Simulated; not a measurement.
# Li interstitial in Al

These are results of DFT PBE, scalar-relativistic, plane waves, PAW, not measurements. Run with 420 eV cutoff, 4×4×4 k-mesh, Gaussian smearing of 0.10 eV, no spin polarisation.

Host crystal, relaxed:

```
Al
1.0
     0.00000    2.02081    2.02081
     2.02081    0.00000    2.02081
     2.02081    2.02081    0.00000
Al
1
Direct
  0.00000 0.00000 0.00000
```

Supercell of 27 atoms, rows in host cell vectors: 0 0 -3; 0 -3 0; -3 0 0. Atoms relax at the host's cell, keeping the symmetry that the supercell leaves at the site. The cell is small, so energies carry finite-size errors of tenths of an eV. The host is a metal.

Defect: Li interstitial, charge 0.

Command:

```bash
dft run input.yaml --threads 4 --pin off --max-ram 10240MiB --backend cpu --events-out ev --progress --plain --runs-dir out
```

The input:

```yaml
crystal:
  lattice:
    - [-6.0624313821, -6.0624313821, 0.0]
    - [-6.0624313821, 0.0, -6.0624313821]
    - [0.0, -6.0624313821, -6.0624313821]
  atoms:
    - { symbol: Al, position: [0.6666666667, 0.6666666667, 0.6666666667] }
    - { symbol: Al, position: [0.3333333333, 0.6666666667, 0.6666666667] }
    - { symbol: Al, position: [0.0, 0.6666666667, 0.6666666667] }
    - { symbol: Al, position: [0.6666666667, 0.3333333333, 0.6666666667] }
    - { symbol: Al, position: [0.3333333333, 0.3333333333, 0.6666666667] }
    - { symbol: Al, position: [0.0, 0.3333333333, 0.6666666667] }
    - { symbol: Al, position: [0.6666666667, 0.0, 0.6666666667] }
    - { symbol: Al, position: [0.3333333333, 0.0, 0.6666666667] }
    - { symbol: Al, position: [0.0, 0.0, 0.6666666667] }
    - { symbol: Al, position: [0.6666666667, 0.6666666667, 0.3333333333] }
    - { symbol: Al, position: [0.3333333333, 0.6666666667, 0.3333333333] }
    - { symbol: Al, position: [0.0, 0.6666666667, 0.3333333333] }
    - { symbol: Al, position: [0.6666666667, 0.3333333333, 0.3333333333] }
    - { symbol: Al, position: [0.3333333333, 0.3333333333, 0.3333333333] }
    - { symbol: Al, position: [0.0, 0.3333333333, 0.3333333333] }
    - { symbol: Al, position: [0.6666666667, 0.0, 0.3333333333] }
    - { symbol: Al, position: [0.3333333333, 0.0, 0.3333333333] }
    - { symbol: Al, position: [0.0, 0.0, 0.3333333333] }
    - { symbol: Al, position: [0.6666666667, 0.6666666667, 0.0] }
    - { symbol: Al, position: [0.3333333333, 0.6666666667, 0.0] }
    - { symbol: Al, position: [0.0, 0.6666666667, 0.0] }
    - { symbol: Al, position: [0.6666666667, 0.3333333333, 0.0] }
    - { symbol: Al, position: [0.3333333333, 0.3333333333, 0.0] }
    - { symbol: Al, position: [0.0, 0.3333333333, 0.0] }
    - { symbol: Al, position: [0.6666666667, 0.0, 0.0] }
    - { symbol: Al, position: [0.3333333333, 0.0, 0.0] }
    - { symbol: Al, position: [0.0, 0.0, 0.0] }
    - { symbol: Li, position: [0.8333333333, 0.8333333333, 0.8333333333] }
basis:
  ecutwfc: 420
  xc_grid: 2
kpoints:
  mp_grid: { grid: [4, 4, 4], shift: [0.0, 0.0, 0.0] }
hamiltonian:
  xc: pbe
scf:
  occupations: { method: gaussian, width: 0.1 }
output:
  forces: true
  stress: false
  eigenvalues: true
  write_density: true
  write_potential: true
  elf: true
  volumetric_format: npy
relax:
  adjacent_minimum: "off"
  f_tol: 0.025
  max_steps: 45
```

From the output:

```
Warning: RAYON_NUM_THREADS=4 ignored (pool sized by the plan → 4); use --threads N
Crystal: 28 atoms, lattice volume = 445.626 Å³
Basis set: ecut = 420 eV, 8657 PW (Γ), exchange–correlation on 120×120×120 points (8 copies of the dense FFT grid, shifted against one another)
Bands: 70, of which v1, the nominal top of the filled ones, is band 42 counted from 1 (41 counted from 0)
Symmetry: 48 space group operations
Space group: Fm-3m (ITA 225), of the structure as read, at distance tolerance 7.6e-5 Å
k-points: 8 of 64
relax step   1: F+E_penalty+E_count = -14713.32818444 eV  Δ(F+E_penalty+E_count) = +0.000e0 eV  max|allowed force component| = 2.701e0 eV/Å  Δτ_max = 0.0000 Å
relax step   2: F+E_penalty+E_count = -14714.62247633 eV  Δ(F+E_penalty+E_count) = -1.294e0 eV  max|allowed force component| = 1.332e0 eV/Å  Δτ_max = 0.1088 Å
relax step   3: F+E_penalty+E_count = -14715.17922925 eV  Δ(F+E_penalty+E_count) = -5.568e-1 eV  max|allowed force component| = 8.725e-2 eV/Å  Δτ_max = 0.1348 Å
relax step   4: F+E_penalty+E_count = -14715.18409377 eV  Δ(F+E_penalty+E_count) = -4.865e-3 eV  max|allowed force component| = 5.218e-3 eV/Å  Δτ_max = 0.0107 Å
SCF converged after 5 iterations
Free energy (F): -14715.184094 eV
E sigma→0 (E₀):  -14715.167539 eV
Fermi energy:    8.014800 eV
```

The relaxation gained 1.86 eV in 4 steps. The run took 23 s on 4 threads of Arm Neoverse V1, with other jobs on the host, peak memory 1.2 GiB.